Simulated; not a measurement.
# Polymorphs of Be2Re

Theory: DFT PBE, scalar-relativistic, plane waves, PAW. Settings: cutoff 420 eV, Γ-centred meshes spaced at most about 0.3 Å⁻¹, and about 0.25 Å⁻¹ or finer for metals (2π included), Gaussian smearing. No spin polarisation.

Energies over the elements count from the elements' standard structures at the same level, with no fitted energy shifts.

All energies are static (0 K, no zero-point motion). Larger cells and other orderings weren't all tried, so the list isn't exhaustive. Spin–orbit coupling, which can matter for Re, is left out.

Invented guesses and database cells were relaxed alike, and ends that match in structure were merged. ΔE counts from the first row. Coordination counts all near atoms (those within 1.25 times the shortest distance at each site; a plus sign parts nearer from farther groups). The ends were matched against large subsets of the Crystallography Open Database and the Materials Project, so a missing match doesn't prove that a structure is unreported.

```
#                  reached from                       type and space group  atoms  Å³/atom   coordination  ΔE (meV/atom)  gap on mesh (eV)       in databases                                                checks
1      a Materials Project cell  hexagonal Laves (C14), P6_3/mmc (No. 194)     12      9.9  Be 6+6, Re 16              0              0.00  Materials Project                                                     -
2                   random cell         cubic Laves (C15), Fd-3m (No. 227)      6      9.9  Be 6+6, Re 16             10              0.00           no match  no imaginary mode at Γ (other wave vectors untested)
3           Li2Pt type (P6/mmm)                           P6/mmm (No. 191)      3     10.4  Be 3+8, Re 14            296              0.00           no match                                                     -
4    MoSi2 (C11b) type (I4/mmm)             MoSi2 (C11b), I4/mmm (No. 139)      3     10.4  Be 4+9, Re 14            477              0.00           no match                                                     -
5  cadmium chloride type (R-3m)                             R-3m (No. 166)      3     11.5   Be 12, Re 12            582              0.00           no match                                                     -
6          cuprite type (Pn-3m)                   cuprite, Pn-3m (No. 224)      6     21.3     Be 2, Re 4           2751              0.00           no match                                                     -
```

The lowest: Space group P6_3/mmc (No. 194), hexagonal, a = 4.374 Å, c = 7.135 Å. Be on a site of symmetry -3m has 6 Be at 2.20 Å and 6 Re at 2.56 Å; Be on a site of symmetry mm2 is surrounded by 6 Be at 2.16–2.22 Å and 6 Re at 2.55–2.57 Å; Re has 12 Be at 2.55–2.57 Å and 4 Re at 2.68 Å. Its energy over the elements is −0.37 eV/atom. A negative formation energy is needed for stability but isn't enough: competing phases decide. Materials Project cells can be hypothetical, and an observed structure of this formula, if there is one, may be missing.

```xyz
12
Lattice="4.3737 0.0000 0.0000 -2.1868 3.7877 0.0000 0.0000 0.0000 7.1351" Properties=species:S:1:pos:R:3 pbc="T T T"
Be    0.0000    0.0000    0.0000
Be    0.0000    0.0000    3.5676
Be    2.1868    2.5081    1.7838
Be   -1.0786    3.1479    5.3513
Be    1.0786    3.1479    5.3513
Be    1.1082    0.6398    1.7838
Be    3.2655    0.6398    1.7838
Be    0.0000    1.2796    5.3513
Re    0.0000    2.5251    0.4426
Re    2.1868    1.2626    4.0102
Re    2.1868    1.2626    6.6925
Re    0.0000    2.5251    3.1249
```

The second: Space group Fd-3m (No. 227), cubic, a = 6.183 Å. Be has 6 Be at 2.19 Å and 6 Re at 2.56 Å; Re has 12 Be at 2.56 Å and 4 Re at 2.68 Å. Counting all near atoms, the first and the second both have Be 6+6, Re 16. Shaken at random and relaxed again, row 2 came back. Cells without such a test can be saddle points. Some types were kept out of the candidates beforehand, so the set may lack a known form.
